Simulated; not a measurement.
MoS₂ (P-6m2) from a database of computed structures, relaxed with r2SCAN+rVV10, was run in a plane-wave code under altered settings. All numbers are computed, without spin polarisation but where a row says otherwise.

```
CELL_PARAMETERS angstrom
3.17105 0.00000 0.00000
-1.58553 2.74621 0.00000
0.00000 0.00000 6.80972
ATOMIC_POSITIONS crystal
Mo 0.00000 0.00000 0.00000
S 0.33333 0.66667 0.22857
S 0.33333 0.66667 0.77143
```

The base run's other keys:
```yaml
kpoints:
  mp_grid: { grid: [6, 6, 4] }
hamiltonian:
  xc: pbe
scf:
  occupations: { method: fixed }
  n_extra_bands: 4
```

It takes 7 iterations with 1175 plane waves at 420 eV and 21 k points, and leaves a mean stress of +2.09 GPa. The gap over this mesh is 1.267 eV. It ran on 4 threads of Arm Neoverse N1 (shared host).

Outcomes, with energy and stress as changes against the base:

| setting | outcome | ΔF (meV/atom) | Δ mean stress (GPa) | gap on the mesh (eV) | iterations | wall time |
| --- | --- | --- | --- | --- | --- | --- |
| basis.ecutwfc: 300 | converged, warned | +26 | +0.20 | 1.265 | 7 | 0.75 s |
| hamiltonian.xc: r2scan (cutoff then 500 eV) | converged | – | -1.12 | 1.345 | 8 | 2.9 s |
| basis.ecutwfc: 750 | converged | -0.6 | -0.01 | 1.267 | 7 | 2.1 s |
| scf.n_extra_bands: 24 | converged | 0.0 | 0.00 | 1.267 | 7 | 1.6 s |
| scf.occupations: methfessel_paxton 0.5 | converged | +0.6 | -0.03 | 1.266 | 7 | 1.1 s |
| kpoints.mp_grid.shift: [0.5, 0.5, 0.5] | converged, warned | -0.5 | -0.01 | 1.661 | 7 | 1.2 s |
| scf.n_extra_bands: 1 | converged | 0.0 | 0.00 | 1.267 | 7 | 0.97 s |
| scf.occupations: fermi_dirac 0.05 | converged | 0.0 | 0.00 | 1.267 | 7 | 1.1 s |
| scf.occupations: fermi_dirac 0.001 | converged | 0.0 | 0.00 | 1.267 | 7 | 1.1 s |
| scf.n_extra_bands: 0 | converged | 0.0 | 0.00 | 1.267 | 7 | 0.96 s |
| scf.mixing.ndim: 30 | converged | 0.0 | 0.00 | 1.267 | 7 | 1.1 s |
| magnetization.initial_magnetization: 0.5 | refused | – | – | – | – | 0.07 s |
| scf.n_bands: 12 | refused | – | – | – | – | 0.03 s |

A dash marks a value that wasn't obtained or can't be compared. Stress is positive in compression. Its mean hides that meshes of lower symmetry stress the axes unequally. The base took 1 s.

- basis.ecutwfc: 300. 733 plane waves in place of 1175. The free energy moves by +26 meV an atom, the mean stress by +0.20 GPa and the gap on the mesh by -0.002 eV (to 1.265). The basis is too small: these are errors of the cutoff. Warned: cutoff below recommended.
- hamiltonian.xc: r2scan. The cutoff follows the functional, from 420 to 500 eV. The mean stress moves by -1.12 GPa and the gap on the mesh by +0.078 eV (to 1.345). It's another functional on the same cell, so totals aren't comparable.
- kpoints.mp_grid.shift: [0.5, 0.5, 0.5]. The free energy moves by -0.5 meV an atom, the mean stress by -0.01 GPa and the gap on the mesh by +0.395 eV (to 1.661). The mesh breaks the crystal's symmetry, so the stress, and any force that symmetry no longer fixes, lose it too. The gap changes mostly because other points are sampled; a mesh that misses a band edge overestimates it. Warned: symmetry narrowed by mesh.
- magnetization.initial_magnetization: 0.5. The input is refused before any iteration. Error: inconsistent input (scf.occupations.method, magnetization): a σ = 0 step fill (method: fixed, or a smearing width below the step floor) with no hard lock on the total moment puts the same N_el/2 bands in each spin channel, which gives a total moment of zero, but the starting moments sum to +0.5000 μB […]
- scf.n_bands: 12. The program doesn't start. Error: YAML parse error: line 17 column 3: unknown field `n_bands`, expected one of max_iter, algorithm, n_extra_bands, self_checks, convergence, lower_state_search, omitted_lower_state_checks, lower_solution_reach, mixing, occupations, eigensolver, initial_density, exx

Within 1 meV an atom, 0.1 GPa and 0.005 eV of the base stay: basis.ecutwfc: 750; scf.n_extra_bands: 24; scf.occupations: methfessel_paxton 0.5; scf.n_extra_bands: 1; scf.occupations: fermi_dirac 0.05; scf.occupations: fermi_dirac 0.001; scf.n_extra_bands: 0; scf.mixing.ndim: 30.

Spin-orbit coupling is left out.
